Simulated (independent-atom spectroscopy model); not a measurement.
Photoelectron survey of TiCl₃

Material: TiCl₃, density 2.664 g/cm³ (from a cell in the Crystallography Open Database). Simulated survey. Each area is atoms × Dirac-Hartree-Slater cross section × dipole angular factor (unpolarised light) × TPP-2M mean free path, with flat transmission and tabulated elemental binding energies, so there are no chemical shifts. The TPP-2M gap parameter is set to 0, which shortens the paths if the solid is an insulator. Listed are full shells bound by more than 14 eV, with kinetic energy above 150 eV and area above 1 % of the strongest (a doublet is listed only if both partners pass the cuts on binding and kinetic energy, and then whole if its stronger partner passes 1 %); Auger lines and the 2s levels of N, O and F are left out, and shallow levels are bands in real solids.

Conditions: photon energy 1486.7 eV, 60° between source and analyser.

| binding energy (eV) | assignment | relative intensity |
| --- | --- | --- |
| 18.0 | Cl 3s | 12.4 |
| 32.6 | Ti 3p | 17.5 |
| 58.7 | Ti 3s | 10.5 |
| 200.0 | Cl 2p3/2 | 87.8 |
| 202.0 | Cl 2p1/2 | 44.9 |
| 270.0 | Cl 2s | 100.0 |
| 453.8 | Ti 2p3/2 | 84.7 |
| 460.2 | Ti 2p1/2 | 43.5 |
| 560.9 | Ti 2s | 51.8 |
